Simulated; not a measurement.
Sr₂H₃I (P-3m1) from a database of computed structures, relaxed with r2SCAN, was run in a PAW code under altered settings. All numbers are computed, without spin polarisation but where a row says otherwise.

```yaml
crystal:
  lattice:
    - [4.23635, 0.00000, 0.00000]
    - [-2.11817, 3.66878, 0.00000]
    - [0.00000, 0.00000, 7.67383]
  atoms:
    - { symbol: Sr, position: [0.66667, 0.33333, 0.67852] }
    - { symbol: Sr, position: [0.33333, 0.66667, 0.32148] }
    - { symbol: H, position: [0.00000, 0.00000, 0.50000] }
    - { symbol: H, position: [0.66667, 0.33333, 0.35681] }
    - { symbol: H, position: [0.33333, 0.66667, 0.64319] }
    - { symbol: I, position: [0.00000, 0.00000, 0.00000] }
```

The base run's other keys:
```yaml
kpoints:
  mp_grid: { grid: [6, 6, 2] }
hamiltonian:
  xc: hse06
scf:
  occupations: { method: fixed }
  n_extra_bands: 5
```

It takes 12 iterations with 2335 plane waves at 420 eV and 14 k points, and leaves a mean stress of -0.06 GPa. The gap over this mesh is 2.999 eV. It ran on 4 threads of Arm Neoverse N1, with other jobs on the host.

Outcomes, with energy and stress as changes against the base:
```csv
setting,outcome,ΔF (meV/atom),Δ mean stress (GPa),gap on the mesh (eV),iterations,wall time
"PBE hybrid, exx coeff 0.2, unscreened",converged,–,0.0,3.358,12,35 s
"kpoints.mp_grid.grid: [5, 5, 5]",converged,-0.2,0.0,3.089,12,60 s
```
A dash marks a value that wasn't obtained or can't be compared. Stress is positive in compression. The base took 37 s. The base's mesh is coarse for a hybrid, so its own values aren't converged.

- PBE hybrid, exx coeff 0.2, unscreened. That is 20 % exact exchange, at all ranges, against HSE06's 25 % screened at 0.208 1/Å. The mean stress moves by 0.0 GPa and the gap on the mesh by +0.360 eV (to 3.358). Totals of different functionals aren't comparable.
- kpoints.mp_grid.grid: [5, 5, 5]. The free energy moves by -0.2 meV an atom, the mean stress by 0.0 GPa and the gap on the mesh by +0.090 eV (to 3.089). The gap changes mostly because other points are sampled; a mesh that misses a band edge overestimates it. The mesh is too coarse.

Spin-orbit coupling is left out, which matters wherever the heavy atoms make up the band edges.

The program warns that its thresholds are loose for a hybrid's stress.

The meshes of the hybrids are coarse, so their gaps aren't converged to the digits shown.
